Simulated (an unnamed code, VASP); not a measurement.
# PC63 (substitutional P in diamond) in two plane-wave programs, part 3 of 3

Aim: how closely do two programs agree when they are given the same cell, functional and k mesh? Of the first pair: The structure shown is the start of the unnamed-code relaxation below; VASP solves that cell, so the two are compared at the walk's first step.

VASP 6.6.1 and the unnamed code.

So far. Step 6 (VASP: single point, PBE, start cell, pair 2): The run ends at a pressure of 18.60 GPa, with forces up to 15 eV/Å.

### 9. VASP: single point, PBE, relaxed atoms in a fixed cell, pair 3

Level of this step: PBE, spin-polarised from a ferromagnetic start; plane waves and PAW (C, P) (VASP).

The same cell, functional, mesh and smearing now go to VASP, with its own data sets.

File INCAR:

```
SYSTEM = PC63
PREC = Accurate
ENCUT = 520
EDIFF = 1E-06
NELM = 200
ISMEAR = -1
SIGMA = 0.01
LREAL = Auto
ALGO = Normal
GGA = PE
NBANDS = 176
ISPIN = 2
MAGMOM = 0 0.01 0 0 0 0.01 0 0 0.01 0 0 0 0 0 0 0.01 0 0.01 0.01 0.01 0 0.01 0 0 0.01 0 0 0 0 0 0 0 0.01 0 0 0 0 0 0 0 0.03 0 0 0 0 0 0 0 0.01 0 0 0 0 0 0 0 0.01 0 0 0 0 0 0 0.06
LORBIT = 11
LWAVE = .FALSE.
LCHARG = .FALSE.
ISIF = 2
NUPDOWN = 1
LASPH = .TRUE.
GGA_COMPAT = .FALSE.
NCORE = 2
```

File POSCAR:

```
PC63
1.0
    7.1418068600      0.0000000000      0.0000000000
    0.0000000000      7.1418068600      0.0000000000
    0.0000000000      0.0000000000      7.1418068600
C P
63 1
Direct
    0.9982658333      0.9979367800      0.2507455674
    0.9972568568      0.2497999605      0.9976706324
    0.2503317919      0.9979367800      0.9986796089
    0.2377168356      0.2357047488      0.2381306112
    0.1215296500      0.1198043225      0.3744258652
    0.1221299292      0.3739514834      0.1225437047
    0.3740120897      0.1198043225      0.1219434255
    0.0002427507      0.0000853924      0.7503309408
    0.9990111297      0.2500542282      0.5003634920
    0.2500672130      0.9989594222      0.4999179442
    0.2500730271      0.2504977374      0.7514369777
    0.1244207500      0.1248268411      0.8749176126
    0.1215408174      0.3760054137      0.6305828130
    0.3759572298      0.1217589460      0.6286396356
    0.3751526780      0.3748547540      0.8746985125
    0.0003167718      0.4996179979      0.2508236021
    0.0004266248      0.7495841893      0.0008404003
    0.2504098265      0.4996179979      0.0007305474
    0.2504031118      0.7497044598      0.2508168874
    0.1221245113      0.6278909882      0.3764755693
    0.1248290254      0.8741919332      0.1252428009
    0.3760617937      0.6278909882      0.1225382869
    0.3751507909      0.8757299017      0.3755645665
    0.9982777466      0.4996856020      0.7524657200
    0.9972449986      0.7527693428      0.5006101543
    0.2377035656      0.5123139441      0.5146916648
    0.2503312967      0.7517571150      0.7524826117
    0.1248368816      0.6251827390      0.8762351280
    0.1244132709      0.8755065524      0.6255871326
    0.3740026764      0.6284893100      0.6305986804
    0.3751431908      0.8752590000      0.8751650902
    0.4995041686      0.9989594222      0.2504809886
    0.4999497164      0.2500542282      0.9994249053
    0.7499171652      0.0000853924      0.0006565262
    0.7510232021      0.2504977374      0.2504868027
    0.6282258601      0.1217589460      0.3763710054
    0.6301690374      0.3760054137      0.1219545929
    0.8745038370      0.1248268411      0.1248345255
    0.8742847369      0.3748547540      0.3755664535
    0.4996314226      0.9990195864      0.7513952427
    0.5111819351      0.2387927556      0.5115957107
    0.7509814671      0.9990195864      0.5000451982
    0.7509902818      0.2503555146      0.7514040574
    0.6250267900      0.1249695558      0.8752554171
    0.6282336486      0.3740364703      0.6286474242
    0.8748416416      0.1249695558      0.6254405655
    0.8747525047      0.3748779719      0.8751662803
    0.5142778893      0.5123139441      0.2381173411
    0.5001963787      0.7527693428      0.9976587742
    0.7520519444      0.4996856020      0.9986915222
    0.7520688361      0.7517571150      0.2507450723
    0.6301849048      0.6284893100      0.3744164520
    0.6251733571      0.8755065524      0.1248270465
    0.8758213525      0.6251827390      0.1252506571
    0.8747513146      0.8752590000      0.3755569664
    0.4994957248      0.4999446237      0.7514336277
    0.4999412416      0.7509990728      0.5003550172
    0.7510198521      0.4999446237      0.4999095004
    0.7499144756      0.7497637878      0.7503282511
    0.6251674796      0.6255952031      0.8749077772
    0.6250271274      0.8751584361      0.6254409030
    0.8744940016      0.6255952031      0.6255812552
    0.8751243723      0.8748821584      0.8755381478
    0.3699036596      0.3801257356      0.3703174352
```

File KPOINTS:

```
Automatic mesh
0
Gamma
1 1 1
0 0 0
```

PAW data sets: C and P (PBE family, release 64).

Launch:

```sh
$ mpirun -np 8 vasp_gam
```

What it wrote:

```text
[... set-up lines as in an earlier step ...]
 entering main loop
       N       E                     dE             d eps       ncg     rms          rms(c)
DAV:   1     0.180370989256E+04    0.18037E+04   -0.15566E+05   704   0.152E+03
DAV:   2    -0.415178766149E+03   -0.22189E+04   -0.20572E+04   928   0.343E+02
DAV:   3    -0.584713344958E+03   -0.16953E+03   -0.16677E+03   872   0.894E+01
DAV:   4    -0.588629971530E+03   -0.39166E+01   -0.38933E+01   864   0.148E+01
[...]
DAV:  14    -0.565810113367E+03   -0.15052E-04   -0.71027E-06   824   0.814E-03    0.173E-02
DAV:  15    -0.565810120370E+03   -0.70036E-05   -0.69717E-06   776   0.762E-03    0.489E-03
DAV:  16    -0.565810120960E+03   -0.58929E-06   -0.79040E-07   504   0.260E-03
   1 F= -.56581012E+03 E0= -.56581012E+03  d E =-.650434E-08  mag=     1.0000
```

OUTCAR, selected parts (step 9):

```text
  FREE ENERGIE OF THE ION-ELECTRON SYSTEM (eV)
  ---------------------------------------------------
  free  energy   TOTEN  =      -565.8101209595 eV

  energy  without entropy=     -565.8101209530  energy(sigma->0) =     -565.81012096

 magnetization (x)
# of ion       s       p       d       tot
------------------------------------------
    1        0.002   0.001   0.000   0.003
    2        0.006   0.008   0.000   0.015
    3        0.002   0.001   0.000   0.003
    4        0.004  -0.004   0.000   0.001
    5       -0.000   0.005   0.000   0.005
    6        0.007   0.003   0.000   0.010
    7       -0.000   0.005   0.000   0.005
    8       -0.000   0.001   0.000   0.001
    9        0.010   0.005   0.000   0.015
   10       -0.000   0.001   0.000   0.000
   11       -0.000   0.001   0.000   0.000
   12       -0.000   0.000   0.000  -0.000
   13       -0.000   0.005   0.000   0.004
[...]
--------------------------------------------------
tot          0.165   0.222   0.000   0.387

[... 1 part as in an earlier step ...]
```

The run ends at a pressure of 13.57 GPa, with forces up to 0.078 eV/Å.

### 10. Comparison

What differs besides the data sets and the points named for the pairs above, as far as they apply: site moments are counted in spheres of each program's own size. Total energies have different zeros and are not compared.

The two programs side by side:

```csv
quantity,unnamed code,VASP,difference
"total moment, fixed by the input (μB)",1.00,1.00,0.00
moment on P64 (μB),0.06,0.09,-0.03
```

The largest component of a force difference here is 50 meV/Å.

### 11. Summary of results

```yaml
r_m_s_force_difference_single_point_pbe_start_cell_pair_1: 1.4 % of the r.m.s. force
r_m_s_force_difference_single_point_pbe_start_cell_pair_2: 1.5 % of the r.m.s. force
r_m_s_force_difference_single_point_pbe_relaxed_atoms_in_a_fixed_cell_pair_3: 12 meV/Å
```

**Reading.** The r.m.s. force difference is 12 meV/Å (single point, PBE, relaxed atoms in a fixed cell, pair 3), at about the 12 meV/Å picked in this series as the mark of a large difference. What causes the difference of the single point, PBE, relaxed atoms in a fixed cell, pair 3 pair stays open here. Pairs 1 and 2 hold one cell, so they aren't independent. 1 further pair of this series is not shown here. How closely two codes agree says nothing of how well the functional describes the real material.

[Lines on the potential files, build, host, timing and source positions are cut from VASP's logs without a mark.]

[Logs are printed without paths, hosts, clocks, repeated set-up lines and the standing remarks that a program may print on its own settings, such as how far it seeks lower states.]

[Hosts, paths, dates, database ids (printed as entryN), source tags and the programs' standing remarks are cut or masked in the printed files.]

[VASP runs that did not converge can be left out without a line of their own.]
